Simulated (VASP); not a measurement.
TbO2:

```xyz
3
Lattice="0.0000 2.6100 2.6100 2.6100 0.0000 2.6100 2.6100 2.6100 0.0000" Properties=species:S:1:pos:R:3 pbc="T T T"
Tb    0.0000    0.0000    0.0000
O     3.9150    3.9150    3.9150
O     1.3050    1.3050    1.3050
```

Base run:

- Program: VASP 6.6.1
- Functional: SCAN
- Potentials or basis: VASP PAW PBE potentials, release 64 (Tb, O)
- Cutoff: 520 eV
- k mesh: 7 × 7 × 7
- Occupations: fermi-dirac, width 0.05 eV
- Spin: collinear spin, ferromagnetic start
- Starting moments: [6.0, 0.0, 0.0] μB

Its results: band gap on the k mesh 0.73 eV, indirect (least direct gap 0.81 eV); pressure 4.7 GPa; net moment 7.00 μB per cell; site moments Tb +6.32; O +0.24 μB.

The run is repeated on the same cell with these changes: functional from SCAN to RPBE. What comes out?

Band gap on the k mesh 0.34 eV, indirect (least direct gap 0.39 eV); pressure 17.8 GPa; net moment 6.99 μB per cell; site moments Tb +6.16; O +0.30 μB.

SCAN gives the wider gap, since meta-GGAs in the generalised Kohn-Sham scheme recover part of the derivative discontinuity.

Caveats: the magnetic or orbital state may not be the lowest; the PAW data sets were made with another functional, which shifts forces and pressure a little; spin-orbit coupling is left out, which moves the levels of the heavy elements; the mesh misses the band edges, which the band path finds closer together; without U or exact exchange the f levels are misplaced, which can shift volumes.

Wall-clock times with 3 atoms in the input: RPBE band structure, 2.9 min; SCAN band structure, 11 min. They ran on one MPI rank of Intel Xeon 6975P-C (Granite Rapids). Launch command: `mpirun -np 1 vasp_std > vasp.out`. Each time covers all that its run computed. The hosts were shared with other jobs, which can slow a run.
